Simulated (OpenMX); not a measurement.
# TiO2 (Anatase) (I4_1/amd) in OpenMX: reference runs, part 2 of 2

OpenMX 3.8.5.

## Step 3: Single point, PBE (atoms moved at random, drawn with an rms of 0.05 Å)

The input, TiO2.dat:

```
System.CurrrentDirectory             ./
System.Name                          TiO2
DATA.PATH                            ./DFT_DATA13
level.of.stdout                      1
level.of.fileout                     0
Species.Number                       2
<Definition.of.Atomic.Species
  Ti  Ti7.0-s3p2d2           Ti_PBE13
  O   O6.0-s2p2d1            O_PBE13
Definition.of.Atomic.Species>

Atoms.Number                         6
Atoms.SpeciesAndCoordinates.Unit     FRAC
<Atoms.SpeciesAndCoordinates
    1  Ti    0.7492480000    0.2497380000    0.4942780000   6.000  6.000
    2  Ti    0.0029960000   -0.0032250000    0.0002190000   6.000  6.000
    3  O     0.7826300000    0.7950910000   -0.0026270000   3.000  3.000
    4  O     0.5414520000    0.0397660000    0.5011680000   3.000  3.000
    5  O     0.9502900000    0.4498680000    0.4760920000   3.000  3.000
    6  O     0.2155060000    0.2096870000    0.0055930000   3.000  3.000
Atoms.SpeciesAndCoordinates>

Atoms.UnitVectors.Unit               Ang
<Atoms.UnitVectors
    -1.8921000000    1.8921000000    4.7573000000
     1.8921000000   -1.8921000000    4.7573000000
     1.8921000000    1.8921000000   -4.7573000000
Atoms.UnitVectors>

scf.XcType                           GGA-PBE
scf.SpinPolarization                 off
scf.ElectronicTemperature            580.226
scf.energycutoff                     400.0
scf.maxIter                          100
scf.EigenvalueSolver                 band
scf.Kgrid                            11 11 11
scf.Mixing.Type                      rmm-diisk
scf.Init.Mixing.Weight               0.05
scf.Min.Mixing.Weight                0.001
scf.Max.Mixing.Weight                0.3
scf.Mixing.History                   25
scf.Mixing.StartPulay                8
scf.criterion                        1.0e-8
scf.stress.tensor                    on
MD.Type                              nomd
```

Potentials or basis: OpenMX 2013 PBE set, Ti7.0-s3p2d2, O6.0-s2p2d1, grid cutoff 400 Ry.

Launch:

```
$ openmx TiO2.dat -nt 1 > TiO2.std
```

TiO2.out:

```text
Required cutoff energy (Ryd) for 3D-grids = 400.0000
      Used cutoff energy (Ryd) for 3D-grids = 394.3035, 394.3035, 395.2609
  Num. of grids of a-, b-, and c-axes = 42, 42, 32

  Num.Grid1.    42
  Num.Grid2.    42
  Num.Grid3.    32

  Cell_Volume =    459.732503022416 (Bohr^3)
  GridVol     =      0.008144354149 (Bohr^3)
  Cell vectors (bohr) of the grid cell (gtv)
    gtv_a = -0.085132155785,  0.085132155785,  0.214047462987
    gtv_b =  0.085132155785, -0.085132155785,  0.214047462987
    gtv_c =  0.111735954468,  0.111735954468, -0.280937295171
    |gtv_a| =  0.245583558710
    |gtv_b| =  0.245583558710
    |gtv_c| =  0.322328420807

***********************************************************

***********************************************************
                  SCF history at MD= 1
***********************************************************

   SCF=   1  NormRD=  1.000000000000  Uele= -45.714672414961
   SCF=   2  NormRD=  3.802572959438  Uele= -45.616236009216
   SCF=   3  NormRD=  3.766698736871  Uele= -45.611082089031
   SCF=   4  NormRD=  1.707833213387  Uele= -45.388216784010
   SCF=   5  NormRD=  0.618386496732  Uele= -45.292207546834
   SCF=   6  NormRD=  0.484562144770  Uele= -45.159520220787
   SCF=   7  NormRD=  0.340127373724  Uele= -45.023457718512
   SCF=   8  NormRD=  0.246126702248  Uele= -44.935548183918
   SCF=   9  NormRD=  0.071067713978  Uele= -44.716333085536
   SCF=  10  NormRD=  0.011708316273  Uele= -44.727044833830
   SCF=  11  NormRD=  0.002665210790  Uele= -44.720057048004
   SCF=  12  NormRD=  0.001792554959  Uele= -44.719442343625
   SCF=  13  NormRD=  0.000370753691  Uele= -44.719480836471
   SCF=  14  NormRD=  0.000108597349  Uele= -44.719404658642
   SCF=  15  NormRD=  0.000115143428  Uele= -44.719398573511
   SCF=  16  NormRD=  0.000009589481  Uele= -44.719397409841
   SCF=  17  NormRD=  0.000008894594  Uele= -44.719399258474
   SCF=  18  NormRD=  0.000001796037  Uele= -44.719399331565
   SCF=  19  NormRD=  0.000000451715  Uele= -44.719398958507
   SCF=  20  NormRD=  0.000000302175  Uele= -44.719398914880
   SCF=  21  NormRD=  0.000000021581  Uele= -44.719398902120
   SCF=  22  NormRD=  0.000000002821  Uele= -44.719398896913

***********************************************************
        Total energy (Hartree) at MD = 1
***********************************************************

  Uele.        -44.719398896913

  Ukin.         93.383497358027
  UH0.       -2752.084851194205
  UH1.           0.129939524730
  Una.        -126.050333797075
  Unl.          25.248338703551
  Uxc0.        -16.372188712348
  Uxc1.        -16.372188712348
  Ucore.      2608.002406575936
  Uhub.          0.000000000000
  Ucs.           0.000000000000
  Uzs.           0.000000000000
  Uzo.           0.000000000000
  Uef.           0.000000000000
  UvdW           0.000000000000
  Utot.       -184.115380253731

  Note:
[... 19 lines left out ...]
  (see also PRB 72, 045121(2005) for the energy contributions)

  Chemical potential (Hartree)      -0.270690917969

***********************************************************
           Eigenvalues (Hartree) of SCF KS-eq.
***********************************************************

   Chemical Potential (Hatree) =  -0.27069091796875
   Number of States            =  48.00000000000009
   Eigenvalues
              Up-spin           Down-spin

   kloop=0
   k1=  -0.45454 k2=  -0.45455 k3=  -0.45454

    1   -2.39322973031409  -2.39322973031409
    2   -2.39170122128278  -2.39170122128278
    3   -1.52347809471294  -1.52347809471294
    4   -1.52234803537097  -1.52234803537097
    5   -1.52051592238353  -1.52051592238353
    6   -1.51972949859547  -1.51972949859547
[... 24 lines left out ...]
   31   -0.11973777349417  -0.11973777349417
   32   -0.11534137197435  -0.11534137197435
   [... 58 higher levels ...]

   kloop=1
   k1=  -0.45454 k2=  -0.45455 k3=  -0.36363

    1   -2.39323398307751  -2.39323398307751
    2   -2.39171423513094  -2.39171423513094
    3   -1.52456838832540  -1.52456838832540
    4   -1.52376573966502  -1.52376573966502
    5   -1.52074545926680  -1.52074545926680
    6   -1.51944649651853  -1.51944649651853
[... 24 lines left out ...]
   31   -0.10492141899765  -0.10492141899765
   32   -0.09767575888906  -0.09767575888906
   [... 58 higher levels ...]

   [... 663 further k-points ...]

   kloop=665
   k1=   0.00000 k2=  -0.00000 k3=   0.00000

    1   -2.39387645094940  -2.39387645094940
    2   -2.39121598764665  -2.39121598764665
    3   -1.52848910754892  -1.52848910754892
    4   -1.52075374913282  -1.52075374913282
    5   -1.51968329403607  -1.51968329403607
    6   -1.51739461654159  -1.51739461654159
[... 24 lines left out ...]
   31   -0.12967473968036  -0.12967473968036
   32   -0.12025064657567  -0.12025064657567
   [... 58 higher levels ...]

***********************************************************
                   Mulliken populations
***********************************************************

  Total spin moment (muB)   0.000000000

                    Up spin      Down spin     Sum           Diff
      1   Ti      5.572817605  5.572817605  11.145635211   0.000000000
      2   Ti      5.573126133  5.573126133  11.146252267   0.000000000
      3    O      3.213870061  3.213870061   6.427740121   0.000000000
      4    O      3.213204051  3.213204051   6.426408103   0.000000000
      5    O      3.213442877  3.213442877   6.426885754   0.000000000
      6    O      3.213539272  3.213539272   6.427078545   0.000000000

 Sum of MulP: up   =    24.00000 down          =    24.00000
              total=    48.00000 ideal(neutral)=    48.00000

  Decomposed Mulliken populations

    1   Ti          Up spin      Down spin     Sum           Diff
            multiple
  s           0    0.997706429  0.997706429   1.995412858   0.000000000
   sum over m      0.997706429  0.997706429   1.995412858   0.000000000
  s           1    0.151427205  0.151427205   0.302854409   0.000000000
   sum over m      0.151427205  0.151427205   0.302854409   0.000000000
  s           2    0.014033933  0.014033933   0.028067867   0.000000000
   sum over m      0.014033933  0.014033933   0.028067867   0.000000000
   sum over m+mul  1.163167567  1.163167567   2.326335134   0.000000000
  px          0    0.990206061  0.990206061   1.980412122   0.000000000
  py          0    0.990261679  0.990261679   1.980523359   0.000000000
  pz          0    0.982128781  0.982128781   1.964257562   0.000000000
   sum over m      2.962596522  2.962596522   5.925193043   0.000000000
  px          1    0.100560165  0.100560165   0.201120330   0.000000000
  py          1    0.102241595  0.102241595   0.204483191   0.000000000
  pz          1    0.084224933  0.084224933   0.168449867   0.000000000
   sum over m      0.287026694  0.287026694   0.574053388   0.000000000
   sum over m+mul  3.249623216  3.249623216   6.499246431   0.000000000
  d3z^2-r^2   0    0.280281296  0.280281296   0.560562591   0.000000000
  dx^2-y^2    0    0.273638205  0.273638205   0.547276410   0.000000000
  dxy         0    0.225452622  0.225452622   0.450905243   0.000000000
  dxz         0    0.180633334  0.180633334   0.361266668   0.000000000
  dyz         0    0.182131924  0.182131924   0.364263847   0.000000000
   sum over m      1.142137380  1.142137380   2.284274760   0.000000000
  d3z^2-r^2   1    0.018222784  0.018222784   0.036445567   0.000000000
  dx^2-y^2    1    0.019476770  0.019476770   0.038953540   0.000000000
  dxy         1   -0.006143164 -0.006143164  -0.012286329   0.000000000
  dxz         1   -0.007004857 -0.007004857  -0.014009713   0.000000000
  dyz         1   -0.006662090 -0.006662090  -0.013324180   0.000000000
[... 108 lines left out ...]
            multiple
  s           0    0.891002970  0.891002970   1.782005941   0.000000000
   sum over m      0.891002970  0.891002970   1.782005941   0.000000000
  s           1   -0.004918293 -0.004918293  -0.009836586   0.000000000
   sum over m     -0.004918293 -0.004918293  -0.009836586   0.000000000
   sum over m+mul  0.886084677  0.886084677   1.772169354   0.000000000
  px          0    0.791800922  0.791800922   1.583601844   0.000000000
  py          0    0.745731063  0.745731063   1.491462127   0.000000000
  pz          0    0.777253859  0.777253859   1.554507717   0.000000000
   sum over m      2.314785844  2.314785844   4.629571688   0.000000000
  px          1   -0.001648171 -0.001648171  -0.003296341   0.000000000
  py          1    0.009891645  0.009891645   0.019783290   0.000000000
  pz          1    0.002365579  0.002365579   0.004731158   0.000000000
   sum over m      0.010609053  0.010609053   0.021218107   0.000000000
   sum over m+mul  2.325394897  2.325394897   4.650789794   0.000000000
  d3z^2-r^2   0    0.001107247  0.001107247   0.002214494   0.000000000
  dx^2-y^2    0    0.000423878  0.000423878   0.000847755   0.000000000
  dxy         0   -0.000214058 -0.000214058  -0.000428116   0.000000000
  dxz         0   -0.000144203 -0.000144203  -0.000288405   0.000000000
  dyz         0    0.000886834  0.000886834   0.001773669   0.000000000
   sum over m      0.002059698  0.002059698   0.004119396   0.000000000
   sum over m+mul  0.002059698  0.002059698   0.004119396   0.000000000

***********************************************************
       xyz-coordinates (Ang) and forces (Hartree/Bohr)
***********************************************************

<coordinates.forces
  6
    1    Ti    -0.00990   1.88035   2.40105   0.000758085315 -0.000275882120 -0.005835106165
    2    Ti     1.88074  -1.87991   4.75517  -0.001475790010  0.002151574284  0.004453074806
    3     O     1.91071   1.86355   2.76089  -0.012324018924  0.004932279456  0.003790194654
    4     O    -0.00098   1.89750   0.38082  -0.002764216054 -0.002148555075  0.004313110176
    5     O    -0.04603   1.84766   4.39606   0.015420562965  0.003254539091 -0.006328066201
    6     O    -0.00043   0.02159   1.99616   0.000710294562 -0.007191558447 -0.000861546230
coordinates.forces>

***********************************************************
       Fractional coordinates of the final structure
***********************************************************

     1     Ti     0.74924800000000   0.24973800000000   0.49427800000000
     2     Ti     0.00299600000000   0.99677500000000   0.00021900000000
     3      O     0.78263000000000   0.79509100000000   0.99737300000000
     4      O     0.54145200000000   0.03976600000000   0.50116800000000
     5      O     0.95029000000000   0.44986800000000   0.47609200000000
     6      O     0.21550600000000   0.20968700000000   0.00559300000000
```

Results:

```
Free energy            : -5010.0347 eV
Pressure               : 4.7 GPa
Largest force          : 0.873 eV/Å
Band gap on the k mesh : 1.75 eV, indirect (least direct gap 2.08 eV)
Mulliken charges       : Ti +0.85; O -0.43 e
```

Forces on the atoms (eV/Å):
```
Ti   0.039 -0.014 -0.300
Ti  -0.076  0.111  0.229
O   -0.634  0.254  0.195
O   -0.142 -0.110  0.222
O    0.793  0.167 -0.325
O    0.037 -0.370 -0.044
```

Caveat: Mulliken charges move with the basis; an odd mesh through Γ misses points on the zone boundary, where band edges often lie; the basis of atomic orbitals isn't converged, which shifts pressures, moduli and gaps.
